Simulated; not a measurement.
## Calculated Sn-119 Mössbauer parameters for La₃AgSnS₇

Cell: a computed structure from the Materials Project (it need not be an observed phase).

Space group P6_3 (No. 173); a = 10.4768, c = 6.0714 Å, γ = 120.00°.

```
site  Wyckoff  site symmetry       x       y       z
  La       6c              1  0.3588  0.2269  0.5819
  Ag       2a            3..  0.0000  0.0000  0.5025
  Sn       2b            3..  0.6667  0.3333  0.1575
 S11       6c              1  0.1664  0.8987  0.5552
 S17       6c              1  0.0937  0.5778  0.8278
 S23       2b            3..  0.6667  0.3333  0.7657
```

One atom of each set is listed.

All values are calculated (DFT, PBE, plane waves and PAW, scalar-relativistic, 420 eV cutoff, Γ-centred 3×3×5 k-points, Fermi–Dirac smearing 0.02 eV), not measured.

Isomer shifts (against SnO₂) follow from the electron density at the nucleus, δ = α(ρ − ρ₀), with α = 0.099 mm s⁻¹ a₀³ and ρ₀ = 183191.44 a₀⁻³ from a line fitted to 8 measured compounds at this level of theory (rms miss 0.12 mm/s). ΔE_Q = ½eQV_zz(1 + η²/3)^½ with Q = -0.132 b for the 23.9 keV state.

(1) Where do the absorption lines lie?

Answers

(1) Sn (2 atoms a cell): δ = 1.34, |ΔE_Q| = 0.32 mm/s, a doublet too narrow to resolve, seen as one line at 1.34 mm/s.

Without spin–orbit coupling (the program notes it for Sn) the gradients can shift by some per cent, and by up to a factor of two, as the program warns.

Timing: the run behind this (24 atoms in its input) took 2.7 min of wall time on one thread of Arm Neoverse V1. The command was `dft run input.yaml --threads 1 --pin off --max-ram 2560MiB --backend cpu --events-out ev --progress --plain --runs-dir out`. The host was shared, and the program was a development build.
